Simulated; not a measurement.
## How much do the gradients of MgB₂H₈ depend on the method?

Cell: a computed structure from the Materials Project (it need not be an observed phase), atoms as given.

Space group Pmc2_1 (No. 26); a = 4.3119, b = 6.0968, c = 8.3907 Å.

| site | Wyckoff | site symmetry | x | y | z |
| --- | --- | --- | --- | --- | --- |
| Mg | 2a | m.. | 0.0000 | 0.6984 | 0.5006 |
| B3 | 2a | m.. | 0.0000 | 0.5180 | 0.2449 |
| B5 | 2b | m.. | 0.5000 | 0.1024 | 0.9788 |
| H7 | 4c | 1 | 0.2798 | 0.9418 | 0.5668 |
| H8 | 2b | m.. | 0.5000 | 0.0082 | 0.3599 |
| H10 | 2a | m.. | 0.0000 | 0.4168 | 0.3722 |
| H11 | 2a | m.. | 0.0000 | 0.7186 | 0.2557 |
| H13 | 4c | 1 | 0.7599 | 0.5317 | 0.6762 |
| H16 | 2b | m.. | 0.5000 | 0.7004 | 0.4427 |

One atom of each set is listed.

First run. Computed with an electronic-structure code: DFT, PBE, plane waves and PAW, scalar-relativistic, 420 eV cutoff, Γ-centred 7×5×4 k-points, Fermi–Dirac smearing 0.02 eV.

```tsv
site	V_zz (10²¹ V/m²)	η
Mg	-0.34	0.71
B3	0.34	0.65
B5	-0.88	0.15
H7	1.68	0.25
H8	1.91	0.01
H10	1.63	0.25
H11	1.69	0.24
H13	1.71	0.21
H16	1.54	0.32
```

Second run. The same atoms and settings, except that the gradients are read without the response of the frozen cores to their surroundings (frozen_core: stored), which the first run includes.

Q: Given the first result, estimate the second.

A: 

| site | V_zz | η | change of V_zz |
| --- | --- | --- | --- |
| Mg | -0.35 | 0.67 | -0.01 |
| B3 | 0.36 | 0.64 | +0.02 |
| B5 | -0.93 | 0.15 | -0.05 |
| H7 | 1.68 | 0.25 | 0.00 |
| H8 | 1.91 | 0.01 | 0.00 |
| H10 | 1.63 | 0.25 | 0.00 |
| H11 | 1.69 | 0.24 | 0.00 |
| H13 | 1.71 | 0.21 | 0.00 |
| H16 | 1.54 | 0.32 | 0.00 |

The largest change of V_zz is on B5, from -0.88 to -0.93. In per cent, |V_zz| changes by +5 on B, 0 on H (all sites that start above 0.5).

The lattice is static: at room temperature BH₄ may turn and average the couplings of its hydrogen.

Run times: of two timed runs behind this (inputs of 22 atoms), the shorter needed 37 s of wall time and the longer 38 s, on one thread of Arm Neoverse V2. Launch command: `dft run input.yaml --threads 1 --pin off --max-ram 2560MiB --backend cpu --events-out ev --progress --plain --runs-dir out`. The hosts were shared, so the times are rough. The program was a development build.
